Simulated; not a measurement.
Ge:

```xyz
2
Lattice="1.4881 -2.5947 0.0000 1.4881 2.5947 0.0000 0.0000 0.0000 4.7276" Properties=species:S:1:pos:R:3 pbc="T T T"
Ge    1.4881    0.8643    1.1819
Ge    1.4881   -0.8643    3.5457
```

This isn't the form of Ge at room conditions, which is diamond.

Base run:

```yaml
Program: an electronic-structure code
Functional: PBEsol
Potentials_or_basis: all-electron LAPW, scalar-relativistic
Cutoff: 199 eV
Density_cutoff: 798 eV
Basis_error_allowed: 0.001 eV/atom
k_mesh: 10 × 10 × 6
Occupations: fermi-dirac, width 0.05 eV
Spin: no spin polarisation
```

Its results: pressure 0.5 GPa.

**Question.** After a change of settings the same cell gave: pressure 2.1 GPa. Which change was it?
A. functional from PBEsol to LDA
B. functional from PBEsol to BLYP; spin from no spin polarisation to collinear spin, ferrimagnetic start
C. k mesh from 10 × 10 × 6 to 6 × 6 × 4; occupations from fermi-dirac, width 0.05 eV to fermi-dirac, width 0.03 eV
D. functional from PBEsol to r2SCAN

**Answer.** D.

Not every run made on this cell is shown here.

Timing: 10 timed runs behind this (inputs of 2 atoms) took 1.8 s to 1.8 min of wall time each (median 18 s), on 1 to 2 threads of various Arm Neoverse and Intel Xeon processors. The hosts were shared, and the program was a development build.
